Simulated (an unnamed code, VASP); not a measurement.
# TlCl: VASP beside the unnamed code

File INCAR:

```
PREC = Accurate
ENCUT = 520
EDIFF = 1E-6
ISMEAR = 0
SIGMA = 0.05
LREAL = False
LASPH = True
NELM = 100
ALGO = Normal
ISIF = 2
LWAVE = False
LCHARG = False
GGA = PE
IVDW = 12
NBANDS = 17
```

The input KPOINTS:

```
Automatic mesh
0
Gamma
  8 8 8
```

File POSCAR:

```
TlCl
1.0
    3.8785029133      0.0000000000      0.0000000000
    0.0000000000      3.8785029133      0.0000000000
    0.0000000000      0.0000000000      3.9176797104
Tl Cl
1 1
Direct
    0.0000000000      0.0000000000      0.0000000000
    0.5000000000      0.5000000000      0.5000000000
```

Input for the unnamed code:

```yaml
crystal:
  lattice:
    - [3.8785029133, 0.0, 0.0]
    - [0.0, 3.8785029133, 0.0]
    - [0.0, 0.0, 3.9176797104]
  atoms:
    - { symbol: Tl, position: [0.0, 0.0, 0.0] }
    - { symbol: Cl, position: [0.5, 0.5, 0.5] }
basis:
  ecutwfc: 420
kpoints:
  mp_grid: { grid: [8, 8, 8] }
hamiltonian:
  xc: pbe
  dispersion: d3bj
scf:
  occupations: { method: gaussian, width: 0.05 }
output:
  forces: true
  stress: true
  eigenvalues: true
```

Change from the starting cell: engineering shear strain xy +0.0000, equal normal strain along x and y -0.0100.

Alike in both runs: task single point; functional PBE; dispersion D3(BJ); k mesh 8 × 8 × 8; occupations gaussian, width 0.05 eV; no spin polarisation.

```csv
,VASP,unnamed code
version,VASP 6.6.1,unnamed code
potentials or method,"VASP PAW PBE potentials, release 64 (Tl_d, Cl)","scalar-relativistic, plane waves, PAW"
plane-wave cutoff (eV),520,420
valence electrons in the cell,20,20
```

```tsv
	VASP	unnamed code	unnamed code less VASP
gap on the k mesh at the Fermi level (eV)	2.16	2.15	-0.007
least direct gap on the mesh (eV)	2.17	2.17	-0.007
pressure (GPa)	2.2	2.3	+0.06
largest component of the traceless stress (GPa)	0.25	0.25	0.000
```

With one functional, cell and mesh, what is left measures potentials, basis and numerics. The unnamed code warned: «dispersion_switch_in_reach».

Caveats: spin-orbit coupling is left out, which as a rule narrows the gap of such compounds by several tenths of an eV. A k mesh can miss the band edges.

Cost of the runs:

|  | VASP | unnamed code |
| --- | --- | --- |
| wall time | not given | 1.3 s |
| run on | 1 core | 1 thread |
| processor | AMD EPYC 7R13 (Zen 3) | AMD EPYC 9R45 (Zen 5) |
| launch command | `mpirun -np 1 vasp_std > vasp.out` | `dft run input.yaml --threads 1 --pin off --max-ram 2048MiB --backend cpu --events-out ev --progress --plain --runs-dir out` |

Each time is that of a single run on a host shared with other jobs, which can slow it. A time includes anything else that the run computed. The unnamed code was a development build. These times show the scale of the cost.
